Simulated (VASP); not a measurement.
# SnS (Cmcm) in VASP: a series of runs, part 3 of 3

VASP 6.6.1. Earlier steps stand in the parts before.

## 6. Band structure, PBEsol

The input, POSCAR:

```
SnS
1.0
    2.0740000000     -5.7400000000      0.0000000000
    2.0740000000      5.7400000000      0.0000000000
    0.0000000000      0.0000000000      4.1770000000
Sn S
2 2
Direct
    0.1200000000      0.8800000000      0.7500000000
    0.8800000000      0.1200000000      0.2500000000
    0.3490000000      0.6510000000      0.7500000000
    0.6510000000      0.3490000000      0.2500000000
```

The input, INCAR.step1:

```
ALGO     = Fast           # electronic algorithm
EDIFF    = 1E-7           # SCF threshold, eV
ENCUT    = 520            # plane-wave cutoff, eV
GGA      = PS             # functional
ISIF     = 2              # what is computed and relaxed
ISMEAR   = 0              # smearing method
LASPH    = T              # aspherical terms in the spheres
LCHARG   = T              # write CHGCAR
LREAL    = F              # projectors in reciprocal space
LWAVE    = F              # write WAVECAR
NBANDS   = 28             # bands
NELM     = 60             # most SCF steps
PREC     = Accurate       # precision mode
SIGMA    = 0.02           # smearing width, eV
```

The input, KPOINTS.step1:

```
k-points
0
Gamma
  8 8 8
```

The input, INCAR.step2:

```
ALGO     = Fast           # electronic algorithm
EDIFF    = 1E-7           # SCF threshold, eV
ENCUT    = 520            # plane-wave cutoff, eV
GGA      = PS             # functional
ICHARG   = 11             # starting density
ISIF     = 2              # what is computed and relaxed
ISMEAR   = 0              # smearing method
LASPH    = T              # aspherical terms in the spheres
LCHARG   = F              # write CHGCAR
LREAL    = F              # projectors in reciprocal space
LWAVE    = F              # write WAVECAR
NBANDS   = 28             # bands
NELM     = 60             # most SCF steps
PREC     = Accurate       # precision mode
SIGMA    = 0.05           # smearing width, eV
```

The input, KPOINTS.step2:

```
path GXSRAZGYX1A1TY,ZT
15
line-mode
reciprocal
 0.0000000000  0.0000000000  0.0000000000  G
 0.2826387658  0.2826387658  0.0000000000  X

 0.2826387658  0.2826387658  0.0000000000  X
 0.0000000000  0.5000000000  0.0000000000  S

 0.0000000000  0.5000000000  0.0000000000  S
 0.0000000000  0.5000000000  0.5000000000  R

 0.0000000000  0.5000000000  0.5000000000  R
 0.2826387658  0.2826387658  0.5000000000  A

 0.2826387658  0.2826387658  0.5000000000  A
 0.0000000000  0.0000000000  0.5000000000  Z

 0.0000000000  0.0000000000  0.5000000000  Z
 0.0000000000  0.0000000000  0.0000000000  G

 0.0000000000  0.0000000000  0.0000000000  G
-0.5000000000  0.5000000000  0.0000000000  Y

-0.5000000000  0.5000000000  0.0000000000  Y
-0.2826387658  0.7173612342  0.0000000000  X1

-0.2826387658  0.7173612342  0.0000000000  X1
-0.2826387658  0.7173612342  0.5000000000  A1

-0.2826387658  0.7173612342  0.5000000000  A1
-0.5000000000  0.5000000000  0.5000000000  T

-0.5000000000  0.5000000000  0.5000000000  T
-0.5000000000  0.5000000000  0.0000000000  Y

 0.0000000000  0.0000000000  0.5000000000  Z
-0.5000000000  0.5000000000  0.5000000000  T
```

Potentials or basis: VASP PAW PBE potentials, release 64 (Sn_d, S).

Run with:

```console
cat potpaw_PBE.64/Sn_d/POTCAR potpaw_PBE.64/S/POTCAR > POTCAR
cp INCAR.step1 INCAR
cp KPOINTS.step1 KPOINTS
mpirun -np 1 vasp_std > vasp.out
cp INCAR.step2 INCAR
cp KPOINTS.step2 KPOINTS
mpirun -np 1 vasp_std > vasp.out
```

Wall time 7.8 min (1 thread of Intel Xeon 6975P-C (Granite Rapids), shared host); peak memory 0.54 GiB.

It converged, with:

```
Band gap on the k mesh  : 0.68 eV, indirect (least direct gap 1.13 eV)
Band gap along the path : 0.55 eV, indirect (least direct gap 0.57 eV)
```

Levels at the corners of the path, in eV from the valence-band top:
| point | band 16 | band 17 | band 18 | band 19 | band 20 | band 21 | band 22 | band 23 | band 24 | band 25 |
| --- | --- | --- | --- | --- | --- | --- | --- | --- | --- | --- |
| Γ | -3.48 | -3.05 | -2.20 | -1.71 | -0.55 | 3.73 | 3.85 | 4.02 | 4.35 | 5.08 |
| X | -1.98 | -1.80 | -1.78 | -1.31 | -0.03 | 1.19 | 1.22 | 1.91 | 2.38 | 3.14 |
| X | -1.98 | -1.80 | -1.78 | -1.31 | -0.03 | 1.19 | 1.22 | 1.91 | 2.38 | 3.14 |
| S | -2.72 | -1.96 | -1.77 | -0.81 | -0.21 | 1.39 | 1.42 | 1.45 | 2.77 | 3.26 |
| S | -2.72 | -1.96 | -1.77 | -0.81 | -0.21 | 1.39 | 1.42 | 1.45 | 2.77 | 3.26 |
| R | -4.87 | -3.71 | -3.71 | -1.72 | -1.72 | 2.55 | 2.55 | 4.42 | 4.42 | 6.48 |
| R | -4.87 | -3.71 | -3.71 | -1.72 | -1.72 | 2.55 | 2.55 | 4.42 | 4.42 | 6.48 |
| A | -5.02 | -3.10 | -3.10 | -1.81 | -1.81 | 2.44 | 2.44 | 4.65 | 4.65 | 5.86 |
| A | -5.02 | -3.10 | -3.10 | -1.81 | -1.81 | 2.44 | 2.44 | 4.65 | 4.65 | 5.86 |
| Z | -3.55 | -1.80 | -1.80 | -0.40 | -0.40 | 1.17 | 1.17 | 1.95 | 1.95 | 5.19 |
| Z | -3.55 | -1.80 | -1.80 | -0.40 | -0.40 | 1.17 | 1.17 | 1.95 | 1.95 | 5.19 |
| Γ | -3.48 | -3.05 | -2.20 | -1.71 | -0.55 | 3.73 | 3.85 | 4.02 | 4.35 | 5.08 |
| Γ | -3.48 | -3.05 | -2.20 | -1.71 | -0.55 | 3.73 | 3.85 | 4.02 | 4.35 | 5.08 |
| Y | -3.10 | -2.24 | -1.97 | -1.69 | -0.61 | 0.55 | 3.32 | 3.88 | 4.34 | 4.72 |
| Y | -3.10 | -2.24 | -1.97 | -1.69 | -0.61 | 0.55 | 3.32 | 3.88 | 4.34 | 4.72 |
| X1 | -1.98 | -1.80 | -1.78 | -1.31 | -0.03 | 1.19 | 1.22 | 1.91 | 2.38 | 3.14 |
| X1 | -1.98 | -1.80 | -1.78 | -1.31 | -0.03 | 1.19 | 1.22 | 1.91 | 2.38 | 3.14 |
| A1 | -5.02 | -3.10 | -3.10 | -1.81 | -1.81 | 2.44 | 2.44 | 4.65 | 4.65 | 5.86 |
| A1 | -5.02 | -3.10 | -3.10 | -1.81 | -1.81 | 2.44 | 2.44 | 4.65 | 4.65 | 5.86 |
| T | -1.93 | -1.74 | -1.74 | -1.08 | -1.08 | 1.82 | 1.82 | 2.50 | 2.50 | 3.15 |
| T | -1.93 | -1.74 | -1.74 | -1.08 | -1.08 | 1.82 | 1.82 | 2.50 | 2.50 | 3.15 |
| Y | -3.10 | -2.24 | -1.97 | -1.69 | -0.61 | 0.55 | 3.32 | 3.88 | 4.34 | 4.72 |
| Z | -3.55 | -1.80 | -1.80 | -0.40 | -0.40 | 1.17 | 1.17 | 1.95 | 1.95 | 5.19 |
| T | -1.93 | -1.74 | -1.74 | -1.08 | -1.08 | 1.82 | 1.82 | 2.50 | 2.50 | 3.15 |

Caveat: the log is that of the step along the path at fixed density, whose energy, stress, charges and moments have no meaning; the PAW data sets were made with another functional, which shifts forces and pressure a little; spin-orbit coupling is left out, which moves the levels of the heavy elements; the mesh misses the band edges, which the band path finds closer together; the cell was measured hot, at 905 K.

## 7. The reference run

An earlier run on the cell as given: functional PBE; potentials or basis VASP PAW PBE potentials, release 64 (Sn_d, S); cutoff 520 eV; k mesh 7 × 7 × 7; occupations fermi-dirac, width 0.05 eV; no spin polarisation.

- Pressure: -1.4 GPa
- Largest force: 0.428 eV/Å
- Band gap on the k mesh: 0.84 eV, indirect (least direct gap 0.98 eV)

## 8. Summary

| task | level | potentials or basis | spin | k mesh | cutoff (eV) | smearing | ladder | GW scheme | GW iterations | cutoff of the response function | frequency points | gap on the mesh (eV) | pressure (GPa) | largest force (eV/Å) |
| --- | --- | --- | --- | --- | --- | --- | --- | --- | --- | --- | --- | --- | --- | --- |
| G0W0 quasiparticle levels | LDA | VASP PAW LDA potentials, release 64 (Sn_d_GW, S_GW) | off | 4 × 4 × 4 | 500 | gaussian 0.01 eV | free | G0W0 | 1 | 120 | 50 | - | - | - |
| dielectric tensor | PBEsol | VASP PAW PBE potentials, release 64 (Sn_d, S) | off | 10 × 10 × 9 | 800 | gaussian 0.01 eV | - | - | - | - | - | 0.58 | - | - |
| band structure | LDA | VASP PAW LDA potentials, release 64 (Sn_d, S) | SOC, no magnetisation | 6 × 6 × 6 | 520 | gaussian 0.02 eV | free | - | - | - | - | - | -5.8 | 0.56 |
| band structure | LDA | VASP PAW LDA potentials, release 64 (Sn_d, S) | off | 8 × 8 × 8 | 520 | gaussian 0.02 eV | free | - | - | - | - | 0.67 | - | - |
| band structure | PBEsol | VASP PAW PBE potentials, release 64 (Sn_d, S) | off | 8 × 8 × 8 | 520 | gaussian 0.02 eV | free | - | - | - | - | 0.68 | - | - |
| single point | PBE | VASP PAW PBE potentials, release 64 (Sn_d, S) | off | 7 × 7 × 7 | 520 | fermi-dirac 0.05 eV | - | - | - | - | - | 0.84 | -1.4 | 0.43 |

Alike in all rows: cell as given.

Caveats: the cell was measured hot, at 905 K; spin-orbit coupling is left out, which moves the levels of the heavy elements (some runs); the PAW data sets were made with another functional, which shifts forces and pressure a little (some runs); an odd mesh through Γ misses points on the zone boundary, where band edges often lie (some runs); the mesh misses the band edges, which the band path finds closer together (some runs); bands, screening cutoff and mesh are small and nothing is extrapolated, so the quasiparticle values aren't converged (some runs); the gap is small at this level, which inflates the dielectric constant (some runs).

Absolute energies hang on the potentials; compare differences alone.
